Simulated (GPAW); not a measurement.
Here is a GPAW 26.7.0 calculation.

File run.py:

```python
from ase import Atoms
from ase.dft.bandgap import bandgap
from ase.io import write
from ase.units import GPa
from gpaw import GPAW, PW, setup_paths

setup_paths.insert(0, '.')

atoms = Atoms(['Ti', 'Ti', 'Ti', 'Ti', 'Al', 'Al', 'C', 'C'],
              cell=[[3.0574483753, 0.0, 0.0],
                    [-1.5287241877, 2.6478279638, 0.0],
                    [0.0, 0.0, 13.68598019]],
              scaled_positions=[[0.3333333333, 0.6666666667, 0.41598689],
                                [0.6666666667, 0.3333333333, 0.91598689],
                                [0.6666666667, 0.3333333333, 0.58401311],
                                [0.3333333333, 0.6666666667, 0.08401311],
                                [0.6666666667, 0.3333333333, 0.25],
                                [0.3333333333, 0.6666666667, 0.75],
                                [0.0, 0.0, 0.5],
                                [0.0, 0.0, 0.0]],
              pbc=True)

calc = GPAW(mode=PW(800),
            xc='PBEsol',
            kpts={'size': (7, 7, 2), 'gamma': True},
            occupations={'name': 'fermi-dirac', 'width': 0.05},
            nbands=57,
            convergence={'density': 1e-05, 'energy': 1e-05},
            maxiter=150,
            txt='gpaw.txt')
atoms.calc = calc
energy = atoms.get_potential_energy()
forces = atoms.get_forces()
stress = atoms.get_stress()
calc.write('gs.gpw')
write('result.traj', atoms)
print(f'Energy: {energy:.6f} eV')
print('Forces (eV/A):')
print(forces.round(4))
print('Stress (GPa):', (stress / GPa).round(3))
print('Fermi level:', round(calc.get_fermi_level(), 4), 'eV')
print(f'Gap: {bandgap(calc)[0]:.4f} eV, direct: {bandgap(calc, direct=True)[0]:.4f} eV')

path = atoms.cell.bandpath('GMKGALHA,LM,KH', npoints=60, eps=1e-4)
bs_calc = calc.fixed_density(kpts=path, symmetry='off', nbands=83,
                             convergence={'bands': 'CBM+6.0', 'eigenstates': 1e-6}, txt='bands.txt')
bs = bs_calc.band_structure()
bs.write('bs.json')
print(f'Gap on the path: {bandgap(bs_calc)[0]:.4f} eV')
```

Potentials or basis: PAW data sets generated in the run's folder for this functional, pw.

The run is started by

```console
$ gpaw-setup -f PBEsol Al C Ti
$ OMP_NUM_THREADS=1 python run.py
```

Predict the band gap along the path.

none (metal or under the smearing width).

Predict the pressure.

-2.9 GPa.

Forces on the atoms (eV/Å):
```
Ti   0.000  0.000  0.277
Ti   0.000  0.000  0.277
Ti   0.000  0.000 -0.277
Ti   0.000  0.000 -0.277
Al   0.000  0.000  0.000
Al   0.000  0.000  0.000
C    0.000  0.000  0.000
C    0.000  0.000  0.000
```

The PBEsol band structure behind this (8 atoms in its input) took 6 min on one thread of Arm Neoverse V2. The host was shared with other jobs.
